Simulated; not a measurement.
# Perturbing RbMgCl₃

Base: a COD entry, ions relaxed with PBE at fixed cell.

```yaml
crystal:
  lattice:
    - [7.09500, 0.00000, 0.00000]
    - [-3.54750, 6.14445, 0.00000]
    - [0.00000, 0.00000, 17.57800]
  atoms:
    - { symbol: Rb, position: [0.33333, 0.66667, 0.08831] }
    - { symbol: Rb, position: [0.66667, 0.33333, 0.58831] }
    - { symbol: Rb, position: [0.33333, 0.66667, 0.41169] }
    - { symbol: Rb, position: [0.66667, 0.33333, 0.91169] }
    - { symbol: Rb, position: [0.00000, 0.00000, 0.25000] }
    - { symbol: Rb, position: [0.00000, 0.00000, 0.75000] }
    - { symbol: Mg, position: [0.00000, 0.00000, 0.00000] }
    - { symbol: Mg, position: [0.00000, 0.00000, 0.50000] }
    - { symbol: Mg, position: [0.33333, 0.66667, 0.83939] }
    - { symbol: Mg, position: [0.66667, 0.33333, 0.33939] }
    - { symbol: Mg, position: [0.33333, 0.66667, 0.66061] }
    - { symbol: Mg, position: [0.66667, 0.33333, 0.16061] }
    - { symbol: Cl, position: [0.50702, 0.01405, 0.25000] }
    - { symbol: Cl, position: [0.49298, 0.50702, 0.75000] }
    - { symbol: Cl, position: [0.98595, 0.49298, 0.25000] }
    - { symbol: Cl, position: [0.49298, 0.98595, 0.75000] }
    - { symbol: Cl, position: [0.50702, 0.49298, 0.25000] }
    - { symbol: Cl, position: [0.01405, 0.50702, 0.75000] }
    - { symbol: Cl, position: [0.83405, 0.66809, 0.08196] }
    - { symbol: Cl, position: [0.16595, 0.83405, 0.58196] }
    - { symbol: Cl, position: [0.33191, 0.16595, 0.08196] }
    - { symbol: Cl, position: [0.16595, 0.33191, 0.58196] }
    - { symbol: Cl, position: [0.83405, 0.16595, 0.08196] }
    - { symbol: Cl, position: [0.66809, 0.83405, 0.58196] }
    - { symbol: Cl, position: [0.33191, 0.16595, 0.41804] }
    - { symbol: Cl, position: [0.16595, 0.83405, 0.91804] }
    - { symbol: Cl, position: [0.83405, 0.66809, 0.41804] }
    - { symbol: Cl, position: [0.66809, 0.83405, 0.91804] }
    - { symbol: Cl, position: [0.83405, 0.16595, 0.41804] }
    - { symbol: Cl, position: [0.16595, 0.33191, 0.91804] }
```

Atom numbers follow the list; atoms alike are taken as one site, whose name carries the number of the first.

Level of theory: DFT, PBE, plane waves and PAW, scalar-relativistic, 420 eV cutoff, Γ-centred 5×5×2 k-points, Fermi–Dirac smearing 0.02 eV.

(1) Variant: xy engineering shear strain of -1 %, ions at fixed fractional positions. What happens to the gradients (10²¹ V/m²)?

Results:

(1) 

```tsv
site	atoms	V_zz base	η base	V_zz variant	η variant
Rb1	1, 2, 3, 4	0.45	0.00	0.45	0.35
Rb5	5, 6	0.51	0.00	0.52	0.32
Mg7	7, 8	0.022	0.00	0.078	0.79
Mg9	9, 10, 11, 12	-0.11	0.00	-0.14	0.33
Cl13	13, 16	-5.13	0.17	-5.13	0.17
Cl14	14, 17	-5.13	0.17	-5.06	0.22
Cl15	15, 18	-5.13	0.17	-5.20	0.12
Cl19	19, 22, 27, 30	8.95	0.03	8.95	0.03
Cl20	20, 23, 26, 29	8.95	0.03	8.93	0.04
Cl21	21, 24, 25, 28	8.95	0.03	8.98	0.02
```

The largest change of V_zz is on Cl15, from -5.13 to -5.20. The whole tensor moves most on Cl19, by 0.22 along its most changed direction. In per cent, |V_zz| changes by 0 on Rb, -1 to +1 on Cl (all sites that start above 0.5). Where |V_zz| stays above 0.1, η moves most on Rb1, from 0.00 to 0.35. The number of symmetry-distinct sites goes from 6 to 10.

Without spin–orbit coupling (the program notes it for Rb) the gradients can shift by some per cent, and by up to a factor of two, as the program warns.

Cost: of two timed runs behind this (inputs of 30 atoms), the shorter took 51 s of wall time and the longer 60 s, on 4 threads of Intel Xeon Platinum 8488C (Sapphire Rapids). Launch command: `dft run input.yaml --threads 4 --pin off --max-ram 8192MiB --backend cpu --events-out ev --progress --plain --runs-dir out`. The hosts were shared with other jobs. The program was a development build.
